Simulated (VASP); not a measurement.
A run of VASP 6.6.1 is set up as follows.

Contents of run.py:

```python
from ase.calculators.vasp import Vasp
from ase.dft.bandgap import bandgap
from ase.io import read

atoms = read('TmNiC2.xyz')
atoms.set_initial_magnetic_moments([2.0, 1.0, 0.0, 0.0])
calc = Vasp(
    directory='calc',
    xc='pbe',
    pp='PBE',
    setups='materialsproject',
    prec='Accurate',
    encut=520,
    ediff=1e-06,
    ismear=0,
    sigma=0.05,
    lreal=False,
    lasph=True,
    nelm=120,
    algo='Fast',
    isif=2,
    lwave=False,
    lcharg=False,
    ispin=2,
    lorbit=11,
    lmaxmix=6,
    kpts=[8, 8, 8],
    gamma=True,
)
atoms.calc = calc

print('energy (eV):', atoms.get_potential_energy())
print('free energy (eV):', atoms.get_potential_energy(force_consistent=True))
print('forces (eV/A):')
print(atoms.get_forces())
print('stress (eV/A^3, Voigt):', atoms.get_stress())
print('Fermi level (eV):', calc.get_fermi_level())
print('moment (muB):', atoms.get_magnetic_moment())
print('site moments (muB):', atoms.get_magnetic_moments())
gap, top, bottom = bandgap(calc)
print('band gap (eV):', gap, 'from (spin, k, band)', top, 'to', bottom)
```

The input TmNiC2.xyz:

```xyz
4
Lattice="3.4936995000 0.0000000000 0.0000000000 0.0000000000 2.2334614261 2.9674282696 0.0000000000 -2.2334614261 2.9674282696" Properties=species:S:1:pos:R:3 pbc="T T T"
Tm     0.0000000000      0.0000000000      0.0195829494
Ni     1.7468497500      0.0000000000      3.6382942448
C      1.7468497500      0.6862340383      1.7972528135
C      1.7468497500     -0.6862340383      1.7972528135
```

Potentials or basis: VASP PAW PBE potentials, release 64 (Tm_3, Ni_pv, C), 4f in core.

Command:

```bash
$ python run.py
```

Question: What does it give for the band gap on the k mesh?

Answer: None (metal or under the smearing width).

Question: Predict the largest force.

Answer: 0.107 eV/Å.

Question: What does it give for the net moment?

Answer: 0.00 μB per cell.

Stress tensor (GPa, compression positive):
```
1.93 0.00 0.00
0.00 4.12 0.00
0.00 0.00 3.45
```

Caveat: the magnetic or orbital state may not be the lowest; spin-orbit coupling is left out, which moves the levels of the heavy elements; the 4f electrons are frozen in the core as for a trivalent ion, so they carry no moment and show no levels. The state reached can hang on the start; a lower one may exist.

Run time: the PBE single point behind this (4 atoms in its input) needed 10 min on one MPI rank of AMD EPYC 7571. The host was shared with other jobs.
